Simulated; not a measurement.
**K2SnH12N6: ¹⁴N nuclear quadrupole resonance**

Cell: a computed structure from the Materials Project (it need not be an observed phase).

Space group R-3:H (No. 148); a = 6.5414, c = 20.1162 Å, γ = 120.00°.

```csv
site,Wyckoff,site symmetry,x,y,z
K,6c,3.,0.0000,0.0000,0.1804
Sn,3a,-3.,0.0000,0.0000,0.0000
H4,18f,1,0.8493,0.1257,0.4089
H10,18f,1,0.2846,0.2492,0.7066
N,18f,1,0.6728,0.0669,0.4009
```

One atom of each set is listed; the run and its k-mesh use a cell of 21 atoms with edges of 7.70, 7.70, 7.70 Å.

Computed with an electronic-structure code: DFT, PBE, plane waves and PAW, scalar-relativistic, 420 eV cutoff, Γ-centred 5×5×5 k-points, Fermi–Dirac smearing 0.02 eV.

¹⁴N: I = 1, Q = 20.44 mb (year-2017 value). Static lattice, zero field.

Q: Predict the zero-field ¹⁴N lines of each site.

A: For I = 1 the lines are ν± = (3/4)|C_Q|(1 ± η/3) and ν₀ = |C_Q|η/2.

```json
{"site": "N", "atoms": "6", "V_zz (10²¹ V/m²)": "-6.10", "C_Q (MHz)": "-3.01", "η": "0.71", "line frequencies (MHz)": "1.06, 1.73, 2.79"}
```

Without spin–orbit coupling (the program notes it for Sn) the gradients can shift by some per cent, and by up to a factor of two, as the program warns.

Cost: the run behind this (21 atoms in its input) took 30 s (wall time) on one thread of Arm Neoverse V1. The command was `dft run input.yaml --threads 1 --pin off --max-ram 2560MiB --backend cpu --events-out ev --progress --plain --runs-dir out`. The host was shared with other jobs. The program was a development build.
